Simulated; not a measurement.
Run times of several calculations on Si3N4

Cell: 28 atoms, space group P31c, a = 7.785 Å, b = 7.785 Å, c = 5.643 Å, α = 90.00°, β = 90.00°, γ = 120.00°.

All runs are DFT with the program on 1 thread of Arm Neoverse V1 (aarch64; 8 cores open to the job, memory cap 2.5 GiB, no GPU), a shared host.

Problem. Rank the runs by wall time, shortest first.
A. single point at relaxed positions, r2SCAN, 500 eV, 4×4×5 k-points, smearing 0.02 eV
B. single point, PBE, 420 eV, 4×4×5 k-points, smearing 0.02 eV
C. relaxation of the ions, PBE, 420 eV, 4×4×5 k-points, smearing 0.02 eV

Solution. B (65 s, 0.64 GiB), A (2.2 min, 1.2 GiB), C (3.8 min, 0.72 GiB).
